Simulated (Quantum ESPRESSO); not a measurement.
# CdS: changing the share of exact exchange

The structure is hexagonal, space group P6_3mc (No. 186). The conventional cell has a = 4.150 Å, b = 4.150 Å, c = 6.737 Å, α = 90.00°, β = 90.00°, γ = 120.00°. Around Cd (site symmetry 3m) lie 4 S at 2.53 to 2.54 Å. S (site symmetry 3m) is surrounded by 4 Cd at 2.53 to 2.54 Å.

Kept alike: task single point; functional PBE0; k mesh 2 × 2 × 1; occupations fixed; no spin polarisation. Program: Quantum ESPRESSO, SG15 PBE 1.2, cutoff 952 eV. The mesh is that of the run's cell of 4 atoms. No spin-orbit coupling.

```csv
"share of exact exchange, α",band gap (eV)
0.05,1.481
0.1,?
0.15,2.213
0.25,2.932
0.35,3.655
0.5,4.755
```

The k mesh is coarse, so the values aren't converged. A gap read on the mesh alone can miss an edge between its points. All rows use potentials made for PBE. The mesh is thin for exact exchange.

Question: Fit the rows shown and predict the run at 0.1.

Answer: A least-squares line through the rows shown is band gap = 7.2655 α + 1.1182 (largest miss 0.0061); at α = 0.1 it gives 1.845 eV. The run gave: band gap 1.846 eV.

Time and hardware: 6 timed runs behind this (PBE0 single point; inputs of 4 atoms) took 29 to 45 s of wall time each (median 31 s), on 2 MPI ranks of Arm Neoverse V2. The hosts were shared with other jobs. The version of Quantum ESPRESSO was 7.5.
